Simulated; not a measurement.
Method: DFT PBE, scalar-relativistic, plane waves, PAW. All cells share a 420 eV cutoff and Γ-centred k meshes spaced at most about 0.3 Å⁻¹ (about 0.25 or finer for metals, 2π included). No spin polarisation.

These are static total energies at zero pressure.

Compare these two cells of Ba2HfO4, each relaxed at this level.

A.

```cif
data_structure
_symmetry_space_group_name_H-M 'P6/mmm'
_symmetry_Int_Tables_number 191
_cell_length_a 3.7731
_cell_length_b 3.7731
_cell_length_c 10.5053
_cell_angle_alpha 90.000
_cell_angle_beta 90.000
_cell_angle_gamma 120.000
_cell_volume 129.52
loop_
_atom_site_label
_atom_site_type_symbol
_atom_site_symmetry_multiplicity
_atom_site_Wyckoff_symbol
_atom_site_fract_x
_atom_site_fract_y
_atom_site_fract_z
_atom_site_occupancy
Ba1 Ba 2 e 0.00000 0.00000 0.22029 1
Hf1 Hf 1 b 0.00000 0.00000 0.50000 1
O1 O 4 h 0.33333 0.66667 0.62343 1
```

B.

```cif
data_structure
_symmetry_space_group_name_H-M 'P6/mmm'
_symmetry_Int_Tables_number 191
_cell_length_a 4.3350
_cell_length_b 4.3350
_cell_length_c 12.0072
_cell_angle_alpha 90.000
_cell_angle_beta 90.000
_cell_angle_gamma 120.000
_cell_volume 195.41
loop_
_atom_site_label
_atom_site_type_symbol
_atom_site_symmetry_multiplicity
_atom_site_Wyckoff_symbol
_atom_site_fract_x
_atom_site_fract_y
_atom_site_fract_z
_atom_site_occupancy
Ba1 Ba 2 e 0.00000 0.00000 0.68154 1
Hf1 Hf 1 a 0.00000 0.00000 0.00000 1
O1 O 3 f 0.50000 0.00000 0.00000 1
O2 O 1 b 0.00000 0.00000 0.50000 1
```

Task: Which would you expect to be lower, and how large is the difference?

Result: A is lower, by 113 meV/atom. A has space group P6/mmm (No. 191), 18.5 Å³/atom and no gap on its mesh; B has space group P6/mmm (No. 191), 27.9 Å³/atom and no gap. Counting O atoms around Ba and Hf (those within 1.25 times the shortest such distance or 1.15 times the sum of covalent radii), A has Ba 6, Hf 12 and B has Ba 1, Hf 6. The denser one is the lower, and pressure would at first widen the difference. In A, Ba has 6 O at 2.73 Å and 1 Hf at 2.94 Å; around Hf lie 12 O at 2.54 Å and 2 Ba at 2.94 Å; O has 3 O at 2.18 Å, 3 Hf at 2.54 Å, 1 O at 2.59 Å and 3 Ba at 2.73 Å. In B, Ba is surrounded by 1 O at 2.18 Å and 1 Hf at 3.82 Å; Hf has 6 O at 2.17 Å, 6 O at 3.75 Å and 2 Ba at 3.82 Å; O on a site of symmetry mmm has 4 O at 2.17 Å and 2 Hf at 2.17 Å; 1 more site not described. Both come from invented guesses. The lowest form computed isn't among them: it has the K2NiF4 type, space group I4/mmm (No. 139), 17.0 Å³/atom, is reached from a Materials Project cell and lies 1.87 eV/atom below the best shown.

These runs have no spin–orbit coupling, which can matter for Hf. Cells relaxed within their symmetry can be saddle points. Some candidate types were left out of the draw beforehand, so a known form may be missing.
